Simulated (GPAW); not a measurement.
# GaSe (P6_3/mmc) in GPAW: band structure with LDA

Aim: the band structure of GaSe with LDA.

Everything below comes from runs of GPAW 26.7.0. Logs are shortened: lines on timing, memory, paths and dates and some standing lists are left out, and cuts for length are marked. The log counts tension as positive stress, the text compression.

## 1. Starting point

It takes space group P6_3/mmc (No. 194, hexagonal). The conventional cell has a = 3.742 Å, b = 3.742 Å, c = 15.919 Å, α = 90.00°, β = 90.00°, γ = 120.00°. Around Se (site symmetry 3m) lie 3 Ga at 2.48 Å. Ga (site symmetry 3m) has 1 Ga at 2.32 Å and 3 Se at 2.48 Å as nearest neighbours.

## 2. Band structure, LDA

Input file run.py:

```python
from ase.dft.bandgap import bandgap
from ase.io import read, write
from ase.units import GPa
from gpaw import GPAW, PW

atoms = read('GaSe.xyz')

calc = GPAW(mode=PW(600),
            xc='LDA',
            kpts={'size': (6, 6, 2), 'gamma': True},
            occupations={'name': 'fermi-dirac', 'width': 0.05},
            nbands=35,
            convergence={'density': 1e-05, 'energy': 1e-05},
            maxiter=150,
            txt='gpaw.txt')
atoms.calc = calc
energy = atoms.get_potential_energy()
forces = atoms.get_forces()
stress = atoms.get_stress()
calc.write('gs.gpw')
write('result.traj', atoms)
print(f'Energy: {energy:.6f} eV')
print('Forces (eV/A):')
print(forces.round(4))
print('Stress (GPa):', (stress / GPa).round(3))
print('Fermi level:', round(calc.get_fermi_level(), 4), 'eV')
print(f'Gap: {bandgap(calc)[0]:.4f} eV, direct: {bandgap(calc, direct=True)[0]:.4f} eV')

path = atoms.cell.bandpath('GMKGALHA,LM,KH', npoints=80, eps=1e-4)
bs_calc = calc.fixed_density(kpts=path, symmetry='off', nbands=65,
                             convergence={'bands': 'CBM+6.0', 'eigenstates': 1e-6}, txt='bands.txt')
bs = bs_calc.band_structure()
bs.write('bs.json')
print(f'Gap on the path: {bandgap(bs_calc)[0]:.4f} eV')
```

Input file GaSe.xyz:

```xyz
8
Lattice="3.7420000000 0.0000000000 0.0000000000 -1.8710000000 3.2406670610 0.0000000000 0.0000000000 0.0000000000 15.9190000000" Properties=species:S:1:pos:R:3 pbc="T T T"
Se     1.8710000002      1.0802223536      6.3676000000
Se    -0.0000000002      2.1604447074     14.3271000000
Se     1.8710000002      1.0802223536      1.5919000000
Se    -0.0000000002      2.1604447074      9.5514000000
Ga     1.8710000002      1.0802223536     13.1013370000
Ga    -0.0000000002      2.1604447074      5.1418370000
Ga     1.8710000002      1.0802223536     10.7771630000
Ga    -0.0000000002      2.1604447074      2.8176630000
```

Potentials or basis: the program's PAW data sets (release 1.2.1) made for this functional, pw.

On the command line:

```
$ OMP_NUM_THREADS=1 python run.py
```

gpaw.txt:

```text
__  _  _
 | _ |_)|_||  |
 |__||  | ||/\| - 26.7.0

Input parameters:
  mode=PW(ecut=600.0),
  convergence={'density': 1e-05, 'energy': 1e-05},
  kpts=MonkhorstPack(size=(6, 6, 2), gamma=True),
  maxiter=150,
  nbands=35,
  occupations=Occupations(name='fermi-dirac', width=0.05),
  xc=XC(name='LDA')

Diagonalizing LCAO Hamiltonian
Converting LCAO to pw mode

        Se

           Ga

           Ga
        Se

           Se
        Ga

        Ga

           Se

Atoms  # Å, Bohr magnetons
|   | symbol |         x |        y |         z |    initial magnetic moments |
|---|--------|-----------|----------|-----------|-----------------------------|
| 0 |     Se |  1.871000 | 1.080222 |  6.367600 | ( 0.0000,  0.0000,  0.0000) |
| 1 |     Se | -0.000000 | 2.160445 | 14.327100 | ( 0.0000,  0.0000,  0.0000) |
| 2 |     Se |  1.871000 | 1.080222 |  1.591900 | ( 0.0000,  0.0000,  0.0000) |
| 3 |     Se | -0.000000 | 2.160445 |  9.551400 | ( 0.0000,  0.0000,  0.0000) |
| 4 |     Ga |  1.871000 | 1.080222 | 13.101337 | ( 0.0000,  0.0000,  0.0000) |
| 5 |     Ga | -0.000000 | 2.160445 |  5.141837 | ( 0.0000,  0.0000,  0.0000) |
| 6 |     Ga |  1.871000 | 1.080222 | 10.777163 | ( 0.0000,  0.0000,  0.0000) |
| 7 |     Ga | -0.000000 | 2.160445 |  2.817663 | ( 0.0000,  0.0000,  0.0000) |

Unit cell  # Å
| periodic |         x |        y |         z |   lengths |     angles |
|----------|-----------|----------|-----------|-----------|------------|
|      yes |  3.742000 | 0.000000 |  0.000000 |  3.742000 |  90.000000 |
|      yes | -1.871000 | 3.240667 |  0.000000 |  3.742000 |  90.000000 |
|      yes |  0.000000 | 0.000000 | 15.919000 | 15.919000 | 120.000000 |

Number of symmetries: 12
Symmetry operations  # r_c * U_cc + t_c -> r_c
|    | kind |            matrix            |
|----|------|------------------------------|
|  0 |  σ   |  1, 1, 0,  0,-1, 0,  0, 0, 1 |
|  1 |  S6  |  1, 1, 0, -1, 0, 0,  0, 0,-1 |
|  2 |  E   |  1, 0, 0,  0, 1, 0,  0, 0, 1 |
|  3 |  C2  |  1, 0, 0, -1,-1, 0,  0, 0,-1 |
|  4 |  C2  |  0, 1, 0,  1, 0, 0,  0, 0,-1 |
|  5 |  C3  |  0, 1, 0, -1,-1, 0,  0, 0, 1 |
|  6 |  S6  |  0,-1, 0,  1, 1, 0,  0, 0,-1 |
|  7 |  σ   |  0,-1, 0, -1, 0, 0,  0, 0, 1 |
|  8 |  σ   | -1, 0, 0,  1, 1, 0,  0, 0, 1 |
|  9 |  i   | -1, 0, 0,  0,-1, 0,  0, 0,-1 |
| 10 |  C3  | -1,-1, 0,  1, 0, 0,  0, 0, 1 |
| 11 |  C2  | -1,-1, 0,  0, 1, 0,  0, 0,-1 |

BZ-sampling:
  Number of BZ points: 72
  Number of IBZ points: 14

  Monkhorst-Pack size: [6, 6, 2]
  Monkhorst-Pack shift: [0.08333333333333333, 0.08333333333333333, 0.25]

K-points  # in reciprocal-cell coordinates
|     |                                coordinates |     weight |
|-----|--------------------------------------------|------------|
|   0 | (  0.00000000,   0.00000000,   0.00000000) | 0.01388889 |
|   1 | (  0.00000000,   0.00000000,   0.50000000) | 0.01388889 |
|   2 | (  0.16666667,   0.00000000,   0.00000000) | 0.08333333 |
|   3 | (  0.16666667,   0.00000000,   0.50000000) | 0.08333333 |
|   4 | (  0.33333333,  -0.16666667,   0.00000000) | 0.08333333 |
|   5 | (  0.33333333,  -0.16666667,   0.50000000) | 0.08333333 |
|   6 | (  0.33333333,   0.00000000,   0.00000000) | 0.08333333 |
|   7 | (  0.33333333,   0.00000000,   0.50000000) | 0.08333333 |
|   8 | (  0.33333333,   0.33333333,   0.00000000) | 0.02777778 |
|   9 | (  0.33333333,   0.33333333,   0.50000000) | 0.02777778 |
| ... |                                            |            |
|  13 | (  0.50000000,   0.50000000,   0.50000000) | 0.04166667 |

Plane wave coefficients: 6492
Cutoff: 600.0 eV

Spin-components: 1 (collinear spins)
Bands:           35
Projectors:      40
Spin-degeneracy: 2
Datatype:        complex128

Parallelization:
  kpt:    1
  domain: 1
  band:   1

Density:
  Valence electrons: 36.0
  Components: 1
  Grid points: [24 24 90]
  Charge: 0.0  # |e|

Potential:
  Grid points: [24 24 90]

species:
  Se:
    name:    Selenium
    Z:       34.0
    valence: 6
    core:    28
    charge:  0.0  # [|e|]
    compensation charges:
      type: gauss
      rc: 0.27  # [Å]
      lmax: 2
    cutoffs:
      filter: 1.77  # [Å]
      core: 2.67  # [Å]
    projectors
    | kind |    occ | energy [eV] | rcut [Å] |
    |------|--------|-------------|----------|
    |   4s |  2.000 |     -17.472 |    0.847 |
    |   4p |  4.000 |      -6.656 |    1.005 |
    |    s |        |       9.739 |    0.847 |
    |    p |        |      20.555 |    1.005 |
    |    d |        |       0.000 |    0.847 |

    Using partial waves for Se as LCAO basis

  Ga:
    name:    Gallium
    Z:       31.0
    valence: 3
    core:    28
    charge:  0.0  # [|e|]
    compensation charges:
      type: gauss
      rc: 0.37  # [Å]
      lmax: 2
    cutoffs:
      filter: 2.06  # [Å]
      core: 4.17  # [Å]
    projectors
    | kind |    occ | energy [eV] | rcut [Å] |
    |------|--------|-------------|----------|
    |   4s |  2.000 |      -9.167 |    1.164 |
    |   4p |  1.000 |      -2.734 |    1.164 |
    |    s |        |      18.045 |    1.164 |
    |    p |        |      24.478 |    1.164 |
    |    d |        |       0.000 |    1.164 |

    Using partial waves for Ga as LCAO basis

Reference energy: -475300.918973  # eV

eigensolver:
  PPCG
  Converge bands: occupied
  niter=2

density mixing:
  MSR1-Mixer
  Pratt-step length: 0.05
  Maximum mixing coefficient: 0.75
  Old densities: 10
  SVD Regularization: 0.005
  Good broyden scale: 1.0
  Trust region scale: 1.0
  Backstep threshold: 4.0
  History deletion threshold: 6.0
  Fourier metric: weight=20.0, sigma=0.015

occupation numbers:
  Fermi-Dirac:
    width: 0.0500  # eV

poisson solver:
  ecut: 4800.0  # eV

xc functional:
  name: None

convergence criteria:
- Maximum integral of absolute [dens]ity change: 1e-05 electrons / valence electron
- Maximum [total energy] change in last 3 cyles: 1e-05 eV / valence electron
- Maximum integral of absolute [eigenst]ate change: 4e-08 eV^2 / valence electron
maximum number of iterations: 150

SCF iterations
|iter     | |      energy | eigst |  dens |
|---------|-|-------------|-------|-------|
|iter:   1| |  -35.594058 | -0.05 |       |
|iter:   2| |  -35.592175 | -2.14 | -1.00 |
|iter:   3| |  -35.599406 | -1.90 | -1.03 |
|iter:   4| |  -35.328969 | -1.98 | -1.31 |
|iter:   5| |  -35.235781 | -2.86 | -1.55 |
|iter:   6| |  -35.243750 | -3.82 | -2.13 |
|iter:   7| |  -35.229338 | -4.29 | -2.10 |
|iter:   8| |  -35.229328 | -5.67 | -2.91 |
|iter:   9| |  -35.229330c| -6.76 | -3.62 |
|iter:  10| |  -35.229330c| -7.53c| -4.20 |
|iter:  11| |  -35.229330c| -7.92c| -5.10c|

Converged in 11 steps
Energy contributions relative to reference atoms: (reference = -475300.918973)

Energy contributions:
  Kinetic:          85.189731
  Coulomb:         -77.245505
  Zero:              0.126904
  External:          0.000000
  Xc:              -43.300459
  Entropy:          -0.000002
  Spinorbit:         0.000000
  ----------------------------
  Free energy:     -35.229331
  Extrapolated:    -35.229330

dipole moment: (-0.000027, -0.000047, -0.000233)  # |e|*Ang

Fermi level: 4.871
Eigenvalues  # (at kpt = [0.000, 0.000, 0.000])
| band index |      eig [eV] | occ [0-2] |
|------------|---------------|-----------|
|          0 |        -9.787 |     2.000 |
|        ... |               |           |
|         10 |         3.180 |     2.000 |
|         11 |         3.315 |     2.000 |
|         12 |         3.315 |     2.000 |
|         13 |         3.322 |     2.000 |
|         14 |         3.322 |     2.000 |
|         15 |         3.465 |     2.000 |
[... 8 lines left out ...]
|         24 |         8.404 |     0.000 |
|         25 |         8.404 |     0.000 |
|        ... |               |           |
|         34 |        13.198 |     0.000 |

Gap: 1.008 eV
Transition (v -> c):
  (s=0, k=0, n=17, [0.00, 0.00, 0.00]) -> (s=0, k=0, n=18, [0.00, 0.00, 0.00])
No difference between direct/indirect transitions

Forces  # eV/Ang
|        x |       y |        z |
|----------|---------|----------|
| -0.00000 | 0.00000 | -0.49059 |  # Se   0
|  0.00000 | 0.00000 | -0.49050 |  # Se   1
| -0.00000 | 0.00000 |  0.49050 |  # Se   2
|  0.00000 | 0.00000 |  0.49059 |  # Se   3
|  0.00000 | 0.00000 |  1.26352 |  # Ga   4
| -0.00000 | 0.00000 |  1.26351 |  # Ga   5
|  0.00000 | 0.00000 | -1.26351 |  # Ga   6
|  0.00000 | 0.00000 | -1.26352 |  # Ga   7

Stress tensor  # eV/Ang^3
|         x |        y |         z |
|-----------|----------|-----------|
|  0.013059 | 0.000000 |  0.000000 |
| -0.000000 | 0.013059 |  0.000000 |
|  0.000000 | 0.000000 | -0.003286 |

# Writing to gs.gpw (mode='')
```

Wall time 8.6 min (1 thread of Arm Neoverse V1, shared host); peak memory 1 GiB.

What came out:

| Property | Result |
| --- | --- |
| Free energy | -35.2293 eV |
| Pressure | -1.2 GPa |
| Largest force | 1.264 eV/Å |
| Band gap on the k mesh | 1.01 eV, direct |
| Band gap along the path | 1.01 eV, direct |

Forces on the atoms (eV/Å):
```
Se   0.000  0.000 -0.491
Se   0.000  0.000 -0.490
Se   0.000  0.000  0.490
Se   0.000  0.000  0.491
Ga   0.000  0.000  1.264
Ga   0.000  0.000  1.264
Ga   0.000  0.000 -1.264
Ga   0.000  0.000 -1.264
```

Stress tensor (GPa, compression positive):
```
-2.09  0.00  0.00
 0.00 -2.09  0.00
 0.00  0.00  0.53
```

Levels at the corners of the path, in eV from the valence-band top:
```tsv
point	band 14	band 15	band 16	band 17	band 18	band 19	band 20	band 21	band 22	band 23
Γ	-1.06	-1.06	-0.91	-0.91	0.00	1.01	2.10	2.36	2.43	3.95
M	-2.40	-2.32	-2.13	-2.10	-1.95	1.10	1.18	1.82	1.99	3.59
K	-3.11	-2.34	-2.34	-2.16	-2.16	1.23	1.86	2.76	2.76	3.62
Γ	-1.06	-1.06	-0.91	-0.91	0.00	1.01	2.10	2.36	2.43	3.95
A	-0.96	-0.96	-0.96	-0.93	-0.93	1.70	1.70	2.40	2.40	3.98
L	-2.43	-2.24	-2.24	-2.18	-2.18	1.40	1.40	1.62	1.62	3.56
H	-2.95	-2.74	-2.74	-1.90	-1.90	1.50	1.50	2.54	2.54	3.94
A	-0.96	-0.96	-0.96	-0.93	-0.93	1.70	1.70	2.40	2.40	3.98
L	-2.43	-2.24	-2.24	-2.18	-2.18	1.40	1.40	1.62	1.62	3.56
M	-2.40	-2.32	-2.13	-2.10	-1.95	1.10	1.18	1.82	1.99	3.59
K	-3.11	-2.34	-2.34	-2.16	-2.16	1.23	1.86	2.76	2.76	3.62
H	-2.95	-2.74	-2.74	-1.90	-1.90	1.50	1.50	2.54	2.54	3.94
```

Caveat: forces of over 1 eV/Å show positions far from the minimum, so gaps and moduli don't describe the material at rest. As with any semilocal functional, this LDA gap is likely too small.
